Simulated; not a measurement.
# SrO (Fm-3m): Lu in place of Sr, part 3 of 3

Aim: put Lu in place of Sr into a supercell of SrO (Fm-3m) with 32 atoms, relax the atoms and find what it costs and how the neighbours respond, in several charge states.

DFT PBE, scalar-relativistic, plane waves, PAW. Earlier steps stand in the parts before.

## (9) The log goes on: Lu_Sr, charge +1, atoms relaxed at the host's cell

Output, continued:

```text
  max |Σ_I F_I| component: 1.73e-17 eV/Å
--- Charged-cell corrections in eV (Makov–Payne, q = +1.000 e, ε = 20.988) ---
  F (periodic)     = -77033.314071  (uncorrected; the corrections below are reported, never added to it)
  E_corr1          = +0.120158  (monopole, q²α_M/2εL)
  F Makov-Payne    = -77033.193913  (F + E_corr1; no measured alignment; for a localised charge, not one spread in a band: unchecked)
  no potential alignment in this run, which stands beside a crystal: run the host's input off dft write-host-input, and read the two finished runs by dft place-levels (neither reads a slab, a wire or a sheet, whose cell leaves a vacuum)
--- Band table (eV) ---
  k-point 0: bands = ["-45.6836", "-25.0096", "-25.0096", "-25.0096", "-24.4329", "-24.4283", "-24.4283", "-24.4283", "-24.3736", "-24.3736", "-24.3736", "-24.3711", "-24.3711", "-24.3710", "-24.3710", "-24.3710", "-16.4493", "-16.4493", "-16.4493", "-8.3128", "-8.2417", "-8.2417", "-8.2417", "-8.1967", "-8.1967", "-8.1954", "-8.1954", "-8.1954", "-8.0363", "-8.0363", "-8.0363", "-8.0272", "-7.9381", "-7.9381", "-7.9381", "-7.1248", "-7.0001", "-7.0001", "-6.8728", "-6.8728", "-6.8728", "-6.7609", "-6.7609", "-6.7609", "-6.5615", "-6.5615", "-6.5615", "-6.5527", "-6.5527", "-6.5527", "-6.5381", "-6.5381", "-6.4289", "-6.3847", "-6.3847", "-6.3847", "-6.2818", "-6.2818", "-6.2818", "-6.2732", "-6.2732", "-6.2732", "-6.2597", "-6.2597", "-5.9045", "-5.9045", "-5.8225", "-5.8225", "-5.8225", "-5.7798", "-5.7276", "-5.7276", "-5.7276", "-5.6765", "-5.6765", "-5.6765", "-5.4852", "-5.4707", "-5.4707", "-5.4707", "5.5433", "5.5433", "5.5433", "5.6046", "5.6046", "5.6046", "5.6301", "5.6856", "6.3371", "6.3371", "6.3371", "6.4135", "6.4135", "6.4135", "6.4995", "6.4995", "6.6372", "6.6492", "6.6492", "6.6492", "6.6956", "6.6956", "6.7134", "6.7134", "6.7134", "6.8743", "6.8743", "6.8743", "7.0969", "7.0969", "7.0969", "7.1653", "7.1653", "7.1703", "7.1703", "7.1703", "7.1880", "7.1880", "7.1880", "7.1969", "7.1969", "7.1969", "7.2283", "7.2452", "7.2943", "7.2943", "7.2943", "7.3363", "7.3363", "7.3363", "7.3493", "7.3493", "7.3493", "7.3547", "7.3547", "12.5445", "12.5445", "12.5445", "12.7065", "12.7065", "12.7065", "12.7454", "12.7803", "12.7803", "12.8582", "12.8582", "12.8582", "13.5232", "13.5232", "13.5232", "13.7549", "13.7772", "13.7854", "13.7854", "13.7854", "14.8458", "14.8458", "14.8458", "14.8649", "14.8649", "14.8649", "14.9708", "14.9708", "14.9708", "15.0202", "15.0202", "15.1237"]
  k-point 1: bands = ["-45.6836", "-25.0124", "-25.0089", "-25.0073", "-24.4526", "-24.4196", "-24.4196", "-24.3932", "-24.3903", "-24.3903", "-24.3902", "-24.3886", "-24.3685", "-24.3638", "-24.3638", "-24.3536", "-16.4493", "-16.4493", "-16.4493", "-8.5093", "-8.4850", "-8.4850", "-8.3660", "-8.2540", "-8.1963", "-8.1380", "-8.0680", "-8.0241", "-8.0241", "-7.9915", "-7.9915", "-7.7593", "-7.6610", "-7.6322", "-7.4865", "-7.2047", "-7.2047", "-7.0457", "-7.0457", "-7.0177", "-6.7755", "-6.7620", "-6.7620", "-6.7361", "-6.7119", "-6.6129", "-6.6129", "-6.5911", "-6.5542", "-6.5542", "-6.5292", "-6.5292", "-6.4181", "-6.3979", "-6.3748", "-6.3678", "-6.3678", "-6.3663", "-6.3524", "-6.3455", "-6.3455", "-6.2930", "-6.2930", "-6.2620", "-6.2378", "-6.1787", "-6.0405", "-5.8931", "-5.8931", "-5.8650", "-5.7130", "-5.6430", "-5.5960", "-5.5430", "-5.4353", "-5.4353", "-5.4149", "-5.4149", "-5.3394", "-5.1272", "5.4441", "5.5466", "5.5583", "5.5583", "5.5983", "5.5983", "5.6054", "5.6302", "5.8931", "5.9807", "5.9807", "6.1664", "6.1703", "6.3017", "6.3017", "6.4608", "6.4809", "6.4948", "6.4948", "6.5999", "6.6358", "6.7603", "6.7977", "6.8316", "6.8316", "6.9464", "6.9464", "6.9632", "6.9919", "6.9919", "7.0164", "7.0936", "7.1004", "7.1038", "7.1038", "7.1359", "7.2113", "7.2133", "7.2398", "7.2799", "7.2799", "7.3125", "7.3497", "7.3497", "7.4470", "7.4738", "7.4738", "7.5458", "7.5458", "7.6440", "7.6440", "7.6484", "7.6576", "7.8198", "7.8198", "11.3923", "11.8732", "11.8732", "12.1495", "12.6508", "12.6508", "12.9158", "12.9734", "13.2822", "13.5189", "13.6247", "13.6732", "13.8228", "13.8252", "13.8252", "13.9579", "13.9607", "13.9607", "14.0500", "14.0500", "14.1758", "14.1766", "14.1900", "14.1900", "14.3695", "14.5439", "14.5439", "14.6839", "14.9509", "15.0339", "15.0339", "15.0347"]
--- Relaxed structure (2 steps of the walk, 2 accepted, 0 SCFs on fresh bases) ---
  F+E_penalty+E_count = -77033.31407102 eV   max|allowed force component| = 1.997e-2 eV/Å
  atoms:
    - { symbol: Lu, position: [0.25, 0.0, 0.25] }
    - { symbol: Sr, position: [0.49881866630000005, 0.0, 0.0011813336999999813] }
    - { symbol: Sr, position: [0.75, 0.0, 0.75] }
    - { symbol: Sr, position: [0.0011813337000000168, 0.2488186663, 0.25] }
    - { symbol: Sr, position: [0.25, 0.24881866630000002, 0.0011813337000000001] }
    - { symbol: Sr, position: [0.0011813336999999813, 0.0, 0.49881866630000005] }
    - { symbol: Sr, position: [0.7500000000000002, 0.5000000000000001, 0.25000000000000006] }
    - { symbol: Sr, position: [0.49881866630000005, 0.2488186663, 0.7476373326000001] }
    - { symbol: Sr, position: [0.7476373326000001, 0.2488186663, 0.49881866630000005] }
    - { symbol: Sr, position: [0.0011813336999999535, 0.5023626674, 0.0011813336999999535] }
    - { symbol: Sr, position: [0.49881866630000005, 0.7511813337, 0.25] }
    - { symbol: Sr, position: [0.25000000000000006, 0.5, 0.75] }
    - { symbol: Sr, position: [0.7523626674, 0.7511813337, 0.0011813337000000001] }
    - { symbol: Sr, position: [0.49881866630000005, 0.4976373326, 0.49881866630000005] }
    - { symbol: Sr, position: [0.0011813336999999741, 0.7511813337, 0.7523626674] }
    - { symbol: Sr, position: [0.24999999999999997, 0.7511813337, 0.49881866630000005] }
    - { symbol: O, position: [0.25000000000000006, 0.2273033648, 0.4773033648] }
    - { symbol: O, position: [0.4773033648, 0.22730336479999996, 0.25000000000000006] }
    - { symbol: O, position: [0.75, 0.24999999999999994, 0.0] }
    - { symbol: O, position: [0.0, 0.5, 0.5] }
    - { symbol: O, position: [0.25000000000000006, 0.5, 0.25] }
    - { symbol: O, position: [1.0, 0.24999999999999994, 0.75] }
    - { symbol: O, position: [0.7500000000000001, 0.7500000000000001, 0.5] }
    - { symbol: O, position: [0.5, 0.5, 0.0] }
    - { symbol: O, position: [0.7500000000000002, 0.5, 0.7500000000000001] }
    - { symbol: O, position: [0.022696635200000037, 0.7726966351999999, 0.24999999999999994] }
    - { symbol: O, position: [0.4773033648, 0.0, 0.4773033648] }
    - { symbol: O, position: [0.24999999999999994, 0.7726966351999999, 0.022696635200000037] }
    - { symbol: O, position: [0.75, 0.0, 0.24999999999999994] }
    - { symbol: O, position: [0.5, 0.7500000000000002, 0.7500000000000001] }
    - { symbol: O, position: [0.0226966352, 0.0, 0.0226966352] }
    - { symbol: O, position: [0.24999999999999994, 0.0, 0.75] }
```

It took 7.3 s on 8 threads of Arm Neoverse V2, shared host; peak memory 1.3 GiB.

Step by step:

```tsv
step	energy from step 1 (eV/cell)	largest force component (eV/Å)
1	0.0000	0.0203
2	0.0000	0.0200
```

Step 1 is the start. Step 2 solves the same geometry again.

It ends with free energy -77033.314 eV, gap on the mesh 3.57 eV.

Density in a lattice plane of the grid's cell (edges 9.00 and 9.00 Å, at 0.000 of the third edge), which holds Lu and Sr and O.

Values in e/Å³, 12 rows by 12 columns:
```
 0.52  0.15  0.05  0.07  0.13  1.05  1.51  0.20  0.04  0.06  0.10  0.24
 0.05  0.04  0.17  1.04  0.59  0.13  0.06  0.04  0.20  1.60  1.05  0.10
 0.02  0.07  1.04  7.29  0.93  0.07  0.02  0.06  1.58  1.34  1.60  0.06
 0.06  0.12  0.59  0.94  0.15  0.04  0.05  0.10  1.04  1.58  0.20  0.04
 1.56  1.05  0.13  0.07  0.04  0.15  0.50  0.24  0.10  0.06  0.04  0.20
 1.27  1.64  0.07  0.03  0.09  1.69  6.00  0.50  0.05  0.02  0.06  1.51
 1.70  0.23  0.06  0.07  0.20  1.73  1.69  0.15  0.04  0.07  0.13  1.05
 0.06  0.06  0.19  2.61  1.30  0.20  0.09  0.04  0.15  0.93  0.59  0.13
 0.03  0.07  3.13 43.40  2.61  0.07  0.03  0.07  0.94  7.29  1.04  0.07
 0.10  0.21  1.43  3.13  0.19  0.06  0.07  0.13  0.59  1.04  0.17  0.05
 1.68  1.70  0.21  0.07  0.06  0.23  1.64  1.05  0.12  0.07  0.04  0.15
 6.39  1.68  0.10  0.03  0.06  1.70  1.27  1.56  0.06  0.02  0.05  0.52
```
Columns run along the first of these edges and rows up along the second, over one cell in 12 and 12 even steps from the bottom left corner. Atoms in the plane (fractional): Lu at (0.25, 0.25), Sr at (0.50, 0.00), Sr at (0.75, 0.75), Sr at (0.00, 0.50), O at (0.48, 0.48), O at (0.75, 0.25), O at (0.02, 0.02), O at (0.25, 0.75).

ELF in the same plane.

Ten even steps from '0' (0.00) to '9' (0.87):
```
997300000698797100000379
752001331279851000121036
200026886111100016998301
000379899610000189789600
002697389620000595059500
001699897300000698797100
111168862000210389961000
997213310025763012100006
789600000379997300000179
059500002796698400000596
797100003896796200000598
960000001599962001331279
100002563136410026886112
000038998201000379889510
000189998100001698379610
010289993000001699897300
463136520000121168862001
998510000016997213310026
769830000179789600000269
579730000595059500001489
```
Columns run along the first of these edges and rows up along the second, over one cell in 24 and 20 even steps from the bottom left corner. Atoms in the plane (fractional): Lu at (0.25, 0.25), Sr at (0.50, 0.00), Sr at (0.75, 0.75), Sr at (0.00, 0.50), O at (0.48, 0.48), O at (0.75, 0.25), O at (0.02, 0.02), O at (0.25, 0.75).

Both are smooth fields of the valence electrons: close to the nuclei they are not physical.

Maxima of ELF outside the ion cores: 0.83 in the shell around O, 0.6 Å from O.

## (10) The neighbours

| state | neighbours of the first change (round the atom where it ends) | largest move from the ideal sites (Å) | cell moment (μB) | gap on the mesh (eV) |
| --- | --- | --- | --- | --- |
| ideal sites | 6 O at 2.60 Å |  | 0.00 |  |
| charge 0 | 6 O at 2.36 Å | 0.24 | 0.50 | none |
| charge +1 | 6 O at 2.36 Å | 0.24 | 0.00 | 3.57 |

## (11) Charge states against the Fermi level

dft place-levels adds the point-charge and alignment terms and sets the Fermi level at the host's valence top:

```tsv
charge	point-charge term (eV)	alignment (eV)	energy over the neutral state (eV)
+1	0.12	0.06	-3.56
0	0.00	0.00	0.00
```

```tsv
Fermi level (eV)	lowest charge
0.00	+1
0.42	+1
0.83	+1
1.25	+1
1.66	+1
2.08	+1
2.49	+1
2.91	+1
3.33	+1
```

## (12) Results

What follows sums up all 3 parts.

| quantity | value |
| --- | --- |
| formation energy, neutral | 0.29 eV |
| largest move, neutral | 0.24 Å |
| host gap | 3.33 eV |
| transition levels over the valence top | (+1/0) 3.56 eV |

What this shows: With atoms taken from and given to the elements' standard states, the neutral defect costs 0.29 eV; that is one limit of the chemical potentials, and it holds no correction for gases. In the neutral cell the 6 nearest neighbours move in by 0.23 Å on average. With charge the mean shift is -0.23 Å at +1. Charge +1 is lowest over the whole gap. The level (+1/0) falls outside the gap. The program doubts the potential alignment. The levels are placed in the host's semilocal Kohn-Sham gap. A cell of 32 atoms is small: the defect feels its images, and no test of size was made. The electronic state reached may lie above the lowest one, which would shift these energies. Starting moments were lost in some runs. Spin–orbit coupling is left out.
